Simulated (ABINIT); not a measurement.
# YN (Fm-3m) in ABINIT: further runs, part 2 of 2

ABINIT 10.8.3 (patched build).

## Step 3: Equation of state, PBE

Contents of run.abi:

```
# Datasets: one volume each
ndtset 7
getwfk -1
scalecart1 3*0.9795861087
scalecart2 3*0.9864848297
scalecart3 3*0.9932883884
scalecart4 3*1.0000000000
scalecart5 3*1.0066227096
scalecart6 3*1.0131594038
scalecart7 3*1.0196128224

# Pseudopotentials
pp_dirpath "./"
pseudos "Y_ONCV_PBE-1.2.upf, N_ONCV_PBE-1.2.upf"

# Structure
acell 3.4485597718 3.4485597718 3.4485597718 Angstrom
rprim
     0.0000000000     0.7071067812     0.7071067812
     0.7071067812     0.0000000000     0.7071067812
     0.7071067812     0.7071067812     0.0000000000
ntypat 2
znucl 39 7
natom 2
typat 1 2
xred
     0.0000000000     0.0000000000     0.0000000000
     0.5000000000     0.5000000000     0.5000000000

# Plane-wave basis
ecut 40.0

# k points
kptopt 1
ngkpt 9 9 9
nshiftk 1
shiftk 0.0 0.0 0.0

# Exchange and correlation
ixc 11

# Bands and occupations
nband 12
occopt 3
tsmear 0.00183747

# SCF cycle
nstep 100
tolvrs 1.0e-10

# Output
iomode 3
prtwf 1
prtden 0
prteig 0
prtebands 0
enunit 1
```

Potentials or basis: SG15 NC PBE v1.2.

Run with:

```console
$ abinit run.abi > log 2>&1
```

run.abo:

```text
.Version 10.8.3 of ABINIT
 DATASET    1 : space group Fm -3 m (#225); Bravais cF (face-center cubic)
================================================================================
 Values of the parameters that define the memory need for DATASET  1.
     intxc =       0    ionmov =       0      iscf =       7    lmnmax =       6
     lnmax =       6     mgfft =      40  mpssoang =       3    mqgrid =    3001
     natom =       2  nloc_mem =       1    nspden =       1   nspinor =       1
    nsppol =       1      nsym =      48    n1xccc =       0    ntypat =       2
    occopt =       3   xclevel =       2
       mpw =        2234          nfft =       64000          nkpt =          35
================================================================================
================================================================================
[... 61 lines left out ...]
 DATASET    7 : space group Fm -3 m (#225); Bravais cF (face-center cubic)
================================================================================
 Values of the parameters that define the memory need for DATASET  7.
     intxc =       0    ionmov =       0      iscf =       7    lmnmax =       6
     lnmax =       6     mgfft =      40  mpssoang =       3    mqgrid =    3001
     natom =       2  nloc_mem =       1    nspden =       1   nspinor =       1
    nsppol =       1      nsym =      48    n1xccc =       0    ntypat =       2
    occopt =       3   xclevel =       2
       mpw =        2541          nfft =       64000          nkpt =          35
================================================================================
================================================================================

--------------------------------------------------------------------------------
------------- Echo of variables that govern the present computation ------------
--------------------------------------------------------------------------------
 -outvars: echo values of preprocessed input variables --------
            acell      6.5168334975E+00  6.5168334975E+00  6.5168334975E+00 Bohr
              amu      8.89058500E+01  1.40067400E+01
             ecut      4.00000000E+01 Hartree
           enunit           1
           getwfk          -1
              ixc          11
           jdtset        1    2    3    4    5    6    7
         kptrlatt        9    0    0      0    9    0      0    0    9
          kptrlen1     5.74541961E+01
          kptrlen2     5.78588164E+01
          kptrlen3     5.82578554E+01
          kptrlen4     5.86515015E+01
          kptrlen5     5.90399333E+01
          kptrlen6     5.94233203E+01
          kptrlen7     5.98018230E+01
            natom           2
            nband          12
           ndtset           7
            ngfft          40      40      40
             nkpt          35
            nstep         100
             nsym          48
           ntypat           2
           occopt           3
           prtden           0
        prtebands           0
           prteig           0
            rprim1     0.0000000000E+00  6.9267198023E-01  6.9267198023E-01
                       6.9267198023E-01  0.0000000000E+00  6.9267198023E-01
                       6.9267198023E-01  6.9267198023E-01  0.0000000000E+00
            rprim2     0.0000000000E+00  6.9755011263E-01  6.9755011263E-01
                       6.9755011263E-01  0.0000000000E+00  6.9755011263E-01
                       6.9755011263E-01  6.9755011263E-01  0.0000000000E+00
            rprim3     0.0000000000E+00  7.0236095512E-01  7.0236095512E-01
                       7.0236095512E-01  0.0000000000E+00  7.0236095512E-01
                       7.0236095512E-01  7.0236095512E-01  0.0000000000E+00
            rprim4     0.0000000000E+00  7.0710678120E-01  7.0710678120E-01
                       7.0710678120E-01  0.0000000000E+00  7.0710678120E-01
[... 28 lines left out ...]
            xcart1     0.0000000000E+00  0.0000000000E+00  0.0000000000E+00
                       4.5140279636E+00  4.5140279636E+00  4.5140279636E+00
            xcart2     0.0000000000E+00  0.0000000000E+00  0.0000000000E+00
                       4.5458179402E+00  4.5458179402E+00  4.5458179402E+00
            xcart3     0.0000000000E+00  0.0000000000E+00  0.0000000000E+00
                       4.5771693997E+00  4.5771693997E+00  4.5771693997E+00
            xcart4     0.0000000000E+00  0.0000000000E+00  0.0000000000E+00
                       4.6080971581E+00  4.6080971581E+00  4.6080971581E+00
            xcart5     0.0000000000E+00  0.0000000000E+00  0.0000000000E+00
                       4.6386152473E+00  4.6386152473E+00  4.6386152473E+00
            xcart6     0.0000000000E+00  0.0000000000E+00  0.0000000000E+00
                       4.6687369693E+00  4.6687369693E+00  4.6687369693E+00
            xcart7     0.0000000000E+00  0.0000000000E+00  0.0000000000E+00
                       4.6984749492E+00  4.6984749492E+00  4.6984749492E+00
             xred      0.0000000000E+00  0.0000000000E+00  0.0000000000E+00
                       5.0000000000E-01  5.0000000000E-01  5.0000000000E-01
            znucl       39.00000    7.00000

================================================================================

 chkinp: Checking input parameters for consistency, jdtset=   1.

 chkinp: Checking input parameters for consistency, jdtset=   2.
[... 33 lines left out ...]
 getcut: wavevector=  0.0000  0.0000  0.0000  ngfft=  40  40  40
         ecut(hartree)=     40.000   => boxcut(ratio)=   2.20083

 getcut : COMMENT -
  Note that boxcut > 2.2 ; recall that boxcut=Gcut(box)/Gcut(sphere) = 2
  is sufficient for exact treatment of convolution.
  Such a large boxcut is a waste : you could raise ecut
  e.g. ecut=   48.436333 Hartrees makes boxcut=2

--- Pseudopotential description ------------------------------------------------
- pspini: atom type   1  psp file is ./Y_ONCV_PBE-1.2.upf
12 -101130 2 -1 602                           pspcod,pspxc,lmax,lloc,mmax
     nproj     2     2     2

- pspini: atom type   2  psp file is ./N_ONCV_PBE-1.2.upf
12 -101130 1 -1 602                           pspcod,pspxc,lmax,lloc,mmax
     nproj     2     2     0

   4.29443505E+02                                ecore*ucvol(ha*bohr**3)
--------------------------------------------------------------------------------

================================================================================

--- !BeginCycle
iteration_state: {dtset: 1, }
solver: {iscf: 7, nstep: 100, nline: 4, wfoptalg: 0, }
tolerances: {tolvrs: 1.00E-10, }
...
[... 1005 lines left out ...]
-Cartesian components of stress tensor (GPa)         [Pressure= -5.9594E+00 GPa]
- sigma(1 1)=  5.95935661E+00  sigma(3 2)=  0.00000000E+00
- sigma(2 2)=  5.95935661E+00  sigma(3 1)=  0.00000000E+00
- sigma(3 3)=  5.95935661E+00  sigma(2 1)=  0.00000000E+00

== END DATASET(S) ==============================================================
================================================================================

 -outvars: echo values of variables after computation  --------
            acell      6.5168334975E+00  6.5168334975E+00  6.5168334975E+00 Bohr
           etotal1    -4.8668895196E+01
           etotal2    -4.8670596186E+01
           etotal3    -4.8671736415E+01
           etotal4    -4.8672369935E+01
           etotal5    -4.8672545993E+01
           etotal6    -4.8672310023E+01
           etotal7    -4.8671701214E+01
            fcart1    -0.0000000000E+00 -0.0000000000E+00 -0.0000000000E+00
                      -0.0000000000E+00 -0.0000000000E+00 -0.0000000000E+00
            fcart2    -0.0000000000E+00 -0.0000000000E+00 -0.0000000000E+00
                      -0.0000000000E+00 -0.0000000000E+00 -0.0000000000E+00
            fcart3    -0.0000000000E+00 -0.0000000000E+00 -0.0000000000E+00
                      -0.0000000000E+00 -0.0000000000E+00 -0.0000000000E+00
            fcart4    -0.0000000000E+00 -0.0000000000E+00 -0.0000000000E+00
                      -0.0000000000E+00 -0.0000000000E+00 -0.0000000000E+00
            fcart5    -0.0000000000E+00 -0.0000000000E+00 -0.0000000000E+00
                      -0.0000000000E+00 -0.0000000000E+00 -0.0000000000E+00
[... 38 lines left out ...]
                       0.0000000000E+00  0.0000000000E+00  0.0000000000E+00
           xangst1     0.0000000000E+00  0.0000000000E+00  0.0000000000E+00
                       2.3887207261E+00  2.3887207261E+00  2.3887207261E+00
           xangst2     0.0000000000E+00  0.0000000000E+00  0.0000000000E+00
                       2.4055432572E+00  2.4055432572E+00  2.4055432572E+00
           xangst3     0.0000000000E+00  0.0000000000E+00  0.0000000000E+00
                       2.4221337351E+00  2.4221337351E+00  2.4221337351E+00
           xangst4     0.0000000000E+00  0.0000000000E+00  0.0000000000E+00
                       2.4385000000E+00  2.4385000000E+00  2.4385000000E+00
           xangst5     0.0000000000E+00  0.0000000000E+00  0.0000000000E+00
                       2.4546494774E+00  2.4546494774E+00  2.4546494774E+00
           xangst6     0.0000000000E+00  0.0000000000E+00  0.0000000000E+00
                       2.4705892062E+00  2.4705892062E+00  2.4705892062E+00
           xangst7     0.0000000000E+00  0.0000000000E+00  0.0000000000E+00
                       2.4863258674E+00  2.4863258674E+00  2.4863258674E+00
             xred      0.0000000000E+00  0.0000000000E+00  0.0000000000E+00
                       5.0000000000E-01  5.0000000000E-01  5.0000000000E-01
 Calculation completed.
```

Results:

```yaml
Equilibrium_volume: 14.76 Å³/atom
Bulk_modulus: 159 GPa
Pressure_derivative_of_the_bulk_modulus: 4.2
```

Energy against volume, from the lowest point:
```csv
volume (Å³/atom),energy (meV/atom)
13.630,49.67
13.920,26.53
14.210,11.01
14.500,2.40
14.790,0.00
15.080,3.21
15.370,11.49
```

Caveat: pressures at fixed basis lie under the slope of the energies. Zero-point motion and thermal expansion aren't in these numbers.

## Step 4: Equation of state, PBE

run.abi: that of step 3 with these lines changed.

```diff
@@ -13,3 +13,3 @@
 pp_dirpath "./"
-pseudos "Y_ONCV_PBE-1.2.upf, N_ONCV_PBE-1.2.upf"
+pseudos "Y.upf, N.upf"
 
@@ -30,3 +30,3 @@
 # Plane-wave basis
-ecut 40.0
+ecut 46.0
```

Potentials or basis: unnamed-code NC PBE.

Run with:

```console
$ abinit run.abi > log 2>&1
```

It converged, with:

```
Equilibrium volume                      : 14.77 Å³/atom
Bulk modulus                            : 159 GPa
Pressure derivative of the bulk modulus : 4.2
```

Energy against volume, from the lowest point:
```tsv
volume (Å³/atom)	energy (meV/atom)
13.630	49.89
13.920	26.69
14.210	11.13
14.500	2.45
14.790	0.00
15.080	3.16
15.370	11.39
```

Caveat: pressures at fixed basis lie under the slope of the energies.

## Step 5: Equation of state, PBE

run.abi: that of step 4 with these lines changed.

```diff
@@ -13,3 +13,3 @@
 pp_dirpath "./"
-pseudos "Y.upf, N.upf"
+pseudos "39_Y_11_2.1_2.4_pbe_n_v1.0.psp8, 07_N_5_1.2_1.4_pbe_n_v1.0.psp8"
 
@@ -30,3 +30,3 @@
 # Plane-wave basis
-ecut 46.0
+ecut 35.0
```

Potentials or basis: SPMS NC PBE v1.0.

Run with:

```console
$ abinit run.abi > log 2>&1
```

The run converged. Its results:

* Equilibrium volume: 14.79 Å³/atom
* Bulk modulus: 159 GPa
* Pressure derivative of the bulk modulus: 4.1

Energy against volume, from the lowest point:
| volume (Å³/atom) | energy (meV/atom) |
| --- | --- |
| 13.630 | 51.97 |
| 13.920 | 28.23 |
| 14.210 | 12.11 |
| 14.500 | 2.94 |
| 14.790 | 0.00 |
| 15.080 | 2.74 |
| 15.370 | 10.58 |

Caveat: pressures at fixed basis lie under the slope of the energies.

## Step 6: Equation of state, PBE

run.abi: that of step 5 with these lines changed.

```diff
@@ -13,3 +13,3 @@
 pp_dirpath "./"
-pseudos "39_Y_11_2.1_2.4_pbe_n_v1.0.psp8, 07_N_5_1.2_1.4_pbe_n_v1.0.psp8"
+pseudos "Y.GGA_PBE-JTH.xml, N.GGA_PBE-JTH.xml"
 
@@ -30,3 +30,5 @@
 # Plane-wave basis
-ecut 35.0
+ecut 26.0
+pawecutdg 48.0
+pawxcdev 0
 
@@ -48,3 +50,3 @@
 nstep 100
-tolvrs 1.0e-10
+tolvrs 1.0e-9
```

Potentials or basis: JTH PAW PBE v2.0.

Run with:

```console
$ abinit run.abi > log 2>&1
```

Results (log left out):

```
Equilibrium volume                      : 14.76 Å³/atom
Bulk modulus                            : 159 GPa
Pressure derivative of the bulk modulus : 4.5
```

Energy against volume, from the lowest point:
```tsv
volume (Å³/atom)	energy (meV/atom)
13.630	49.21
13.920	26.10
14.210	10.68
14.500	2.21
14.790	0.00
15.080	3.30
15.370	11.64
```

Caveat: pressures at fixed basis lie under the slope of the energies. PBE usually gives volumes a little too large and moduli too small.

## Step 7: The runs side by side

```csv
potentials or basis,cutoff (eV),fine-grid cutoff,V0 of scaled cells (Å³/atom),B0 (GPa)
PseudoDojo NC SR PBE v0.5 stringent,1143,-,14.76,159
SG15 NC PBE v1.2,1088,-,14.76,159
unnamed-code NC PBE,1252,-,14.77,159
SPMS NC PBE v1.0,952,-,14.79,159
JTH PAW PBE v2.0,707,1306.15 eV,14.76,159
```

Alike in all rows: task equation of state; level PBE; no spin polarisation; cell as given; k mesh 9 × 9 × 9; smearing fermi-dirac 0.05 eV.

Caveats: pressures at fixed basis lie under the slope of the energies.

Absolute energies hang on the potentials; compare differences alone.
